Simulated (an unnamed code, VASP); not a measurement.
**Two plane-wave programs on Mg2HN**

```xyz
4
Lattice="1.6533 0.9545 5.4646 -1.6533 0.9545 5.4646 0.0000 -1.9091 5.4646" Properties=species:S:1:pos:R:3 pbc="T T T"
Mg    0.0000    0.0000   12.4799
Mg    0.0000    0.0000    3.9139
H     0.0000    0.0000    0.0000
N     0.0000    0.0000    8.1969
```

Alike in both runs: task single point; functional PBEsol; k mesh 6 × 6 × 6; occupations gaussian, width 0.1 eV; no spin polarisation.

|  | VASP | unnamed code |
| --- | --- | --- |
| version | VASP 6.6.1 | unnamed code |
| potentials or method | VASP PAW PBE potentials, release 64 (Mg, H, N) | scalar-relativistic, plane waves, PAW |
| plane-wave cutoff (eV) | 520 | 420 |
| valence electrons in the cell | 10 | 26 |

```tsv
	VASP	unnamed code	unnamed code less VASP
gap on the k mesh at the Fermi level (eV)	none	none	-
pressure (GPa)	-13.6	-13.3	+0.26
largest component of the traceless stress (GPa)	4.04	3.91	-0.126
rms of the force components (eV/Å)	0.771	0.760	-0.0108
```

Atom by atom the forces differ by 0.011 eV/Å (rms over components). A gap of «none» marks a metal or a gap that the smearing closes. The two sets of potentials don't hold the same shells in valence.

Caveats: the k mesh is coarse (spacing up to 0.37 Å⁻¹), so the values aren't converged; the PAW data sets were made with another functional, which shifts forces and pressure a little (VASP).

Time and hardware:

|  | VASP | unnamed code |
| --- | --- | --- |
| wall time | not given | 4.1 s |
| run on | 1 core | 1 thread |
| processor | AMD EPYC 7R43 (Zen 3) | not recorded |
| launch command | `mpirun -np 1 vasp_std > vasp.out` | `dft run input.yaml --threads 1 --pin off --max-ram 1331MiB --backend cpu --events-out ev --progress --plain --runs-dir out` |

Each time is that of a single run on a host shared with other jobs, which can slow it. A time includes anything else that the run computed. The unnamed code was a development build. These times show the scale of the cost.
